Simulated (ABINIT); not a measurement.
The system is NbW.

```
W Nb
1.0
     1.61743   -2.27363    0.00000
     1.61743    2.27363    0.00000
     0.00000    0.00000    4.59849
W Nb
1 1
Direct
  0.50000 0.50000 0.50000
  0.00000 0.00000 0.00000
```

The cell comes from a database or a generator and needn't be the stable form of this composition.

```yaml
Program: ABINIT 10.8.3 (patched build)
Task: single point
Functional: PBE
Potentials_or_basis: JTH PAW PBE v2.0
Cutoff: 435 eV
k_mesh: 10 × 10 × 6
Occupations: fermi-dirac, width 0.05 eV
Spin: no spin polarisation
```

On this cell: pressure -0.1 GPa; largest force under 0.003 eV/Å; band gap on the k mesh none (metal or under the smearing width).

The same run follows on a disturbed copy (atoms moved at random, drawn with an rms of 0.05 Å):

```
W Nb
1.0
     1.61743   -2.27363    0.00000
     1.61743    2.27363    0.00000
     0.00000    0.00000    4.59849
W Nb
1 1
Cartesian
  1.6121 0.0307 2.3159
  0.0194 0.0388 0.0143
```

Task: What changes?

Result: The energy (extrapolated to zero smearing) moves by +1.3 meV/atom; pressure -0.1 GPa; largest force 0.193 eV/Å; band gap on the k mesh none (metal or under the smearing width).

Forces on the atoms (eV/Å):
```
W    0.184  0.050 -0.026
Nb  -0.184 -0.050  0.026
```

Stress tensor (GPa, compression positive):
```
-0.40 -0.01  0.00
-0.01  0.13  0.00
 0.00  0.00 -0.01
```

Of two timed runs behind this (PBE single point; inputs of 2 atoms), the shorter took 43 s of wall time and the longer 1.8 min, on one thread of Arm Neoverse V1. Launch command: `abinit run.abi > log 2>&1`. The hosts were shared with other jobs.
